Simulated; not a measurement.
BeCo at 5 GPa (stress–strain coefficients): relaxed-ion elastic tensor

Method: DFT PBEsol, scalar-relativistic, plane waves, PAW. Settings: 420 eV plane-wave cutoff, Γ-centred 16×16×16 mesh, Gaussian smearing of 0.20 eV. Collinear spin, site moments 0.0, 0.3 μB.

The cell, relaxed at 5 GPa:
```
CELL_PARAMETERS angstrom
2.54712 0.00000 0.00000
0.00000 2.54712 0.00000
0.00000 0.00000 2.54712
ATOMIC_POSITIONS crystal
Be 0.00000 0.00000 0.00000
Co 0.50000 0.50000 0.50000
```

In a metal, frequencies and elastic constants depend on the k mesh and the smearing, soft modes and shear constants most. Other phases may be more stable at this pressure.

Task: Give the relaxed-ion elastic constants (GPa, Voigt order xx yy zz yz xz xy, on the axes of the cell above).

Result:
C11 = 367.4, C12 = 165.5, C13 = 165.5, C22 = 367.4, C23 = 165.5, C33 = 367.4, C44 = 173.0, C55 = 173.0, C66 = 173.0 GPa; the others vanish.

Task: Is the crystal stable against homogeneous strain?

Result: Yes: the least eigenvalue of the tensor is 173.0 GPa.

Task: And the moduli of a polycrystal (Hill averages)?

Result: B = 233 GPa, G = 139 GPa, E = 349 GPa, ν = 0.25.

Cost: 1 run of about 4.4 core-minutes, on Arm Neoverse N1 (shared hosts).